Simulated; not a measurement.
Space group P3m1 (No. 156). a = 3.172 Å, b = 3.172 Å, c = 5.143 Å, α = 90.00°, β = 90.00°, γ = 120.00°
```csv
atom,site,symmetry,x,y,z
Al,1a,3m.,0.0000,0.0000,0.9993
Ga,1c,3m.,0.6667,0.3333,0.4973
N,1c,3m.,0.6667,0.3333,0.1117
N,1a,3m.,0.0000,0.0000,0.6282
```

Equation of state of this AlGaN2 structure (not necessarily the ground state), with shape and atoms relaxed at each volume where symmetry leaves them free. Theory: DFT PBE, scalar-relativistic, plane waves, PAW.

Settings: cutoff 420 eV, Γ-centred mesh 9×9×6 on the computed 4-atom cell, Gaussian smearing of 0.02 eV; no spin polarisation.

```tsv
V (Å³/atom)	E − E(largest V) (meV/atom)	P (GPa)	gap on mesh (eV)
9.860	60.59	30.52	3.62
10.196	6.79	21.03	3.37
10.532	-28.61	12.91	3.14
10.868	-48.20	5.95	2.91
11.205	-54.29	0.00	2.69
11.541	-48.83	-5.09	2.47
11.877	-33.45	-9.45	2.27
12.325	0.00	-14.30	2.01
```

Fit a third-order Birch–Murnaghan equation to E(V).

V0 = 11.21 Å³/atom, B0 = 183 GPa, B0' = 4.1.

Run times: 8 of the runs behind this (inputs of 4 atoms) needed 9.8 to 36 s of wall time each (median 14 s), on one thread of Intel Xeon Platinum 8375C (Ice Lake). The hosts were shared, and the program was a development build.
